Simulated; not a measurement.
**Quadrupolar parameters in NaB3H8**

The cell is a Materials Project structure (computed, not necessarily an observed phase).

```yaml
crystal:
  lattice:
    - [8.15084, 0.00000, 0.00000]
    - [0.00000, 5.75012, 0.00000]
    - [0.00000, 0.00000, 4.68485]
  atoms:
    - { symbol: Na, position: [0.50000, 0.54905, 0.59011] }
    - { symbol: Na, position: [0.00000, 0.45095, 0.09011] }
    - { symbol: B, position: [0.39087, 0.25725, 0.09585] }
    - { symbol: B, position: [0.60913, 0.25725, 0.09585] }
    - { symbol: B, position: [0.10912, 0.74275, 0.59585] }
    - { symbol: B, position: [0.89087, 0.74275, 0.59585] }
    - { symbol: B, position: [0.50000, 0.99986, 0.19329] }
    - { symbol: B, position: [0.00000, 0.00014, 0.69329] }
    - { symbol: H, position: [0.33500, 0.28597, 0.85886] }
    - { symbol: H, position: [0.66500, 0.28597, 0.85886] }
    - { symbol: H, position: [0.16500, 0.71403, 0.35886] }
    - { symbol: H, position: [0.83500, 0.71403, 0.35886] }
    - { symbol: H, position: [0.32906, 0.38006, 0.27680] }
    - { symbol: H, position: [0.67094, 0.38006, 0.27680] }
    - { symbol: H, position: [0.17094, 0.61994, 0.77680] }
    - { symbol: H, position: [0.82906, 0.61994, 0.77680] }
    - { symbol: H, position: [0.33012, 0.05981, 0.15966] }
    - { symbol: H, position: [0.66988, 0.05981, 0.15966] }
    - { symbol: H, position: [0.16988, 0.94019, 0.65966] }
    - { symbol: H, position: [0.83012, 0.94019, 0.65966] }
    - { symbol: H, position: [0.50000, 0.95196, 0.44493] }
    - { symbol: H, position: [0.00000, 0.04804, 0.94493] }
    - { symbol: H, position: [0.50000, 0.83428, 0.03289] }
    - { symbol: H, position: [0.00000, 0.16572, 0.53289] }
```

Atom numbers follow the list; atoms alike are taken as one site, whose name carries the number of the first.

All values are calculated (DFT, r2SCAN, plane waves and PAW, scalar-relativistic, 500 eV cutoff, Γ-centred 4×5×7 k-points, Fermi–Dirac smearing 0.05 eV), not measured.

C_Q = eQV_zz/h, which is 24.18 MHz for Q = 1 b and V_zz = 10²¹ V/m²; η = (V_xx − V_yy)/V_zz. Directions are in the Cartesian axes of the cell vectors above, for the atom listed; none is given where the gradient is under 0.02 or η is above 0.95.

| site | first atom | first shell | V_zz (10²¹ V/m²) | η | direction of V_zz (x, y, z) |
| --- | --- | --- | --- | --- | --- |
| Na | 1 | 5 H at 2.24–2.41 Å | -0.24 | 0.74 | 0.00 -0.28 0.96 |
| B3 | 3 | 3 H at 1.21–1.27 Å, 2 B at 1.78–1.79 Å; also 2 Na at 2.99–3.04 Å | 1.03 | 0.30 | 0.19 0.95 -0.24 |
| B7 | 7 | 4 H at 1.21–1.44 Å, 2 B at 1.79 Å; also 1 Na at 3.19 Å | 1.89 | 0.70 | 1.00 0.00 0.00 |
| H9 | 9 | 1 B at 1.21 Å | 1.87 | 0.03 | 0.35 -0.16 0.92 |
| H13 | 13 | 1 B at 1.21 Å | 1.87 | 0.08 | -0.37 0.59 0.71 |
| H17 | 17 | 2 B at 1.27–1.44 Å, angle 82° | 1.14 | 0.90 | 0.36 0.90 -0.24 |
| H21 | 21 | 1 B at 1.21 Å | 1.87 | 0.03 | 0.00 -0.27 0.96 |
| H23 | 23 | 1 B at 1.21 Å | 1.93 | 0.01 | 0.00 0.78 0.62 |

At H9, H13, H21 and H23 V_zz points along its bond to B (within 3°) in each case.

The run took 1.7 min of wall time (1.7 min of CPU time) and 0.92 GiB at its peak, on 1 thread of Arm Neoverse V1 (aarch64; 8 cores open to the job, memory cap 2.5 GiB, no GPU), a shared host with a load of 0.4 a core.
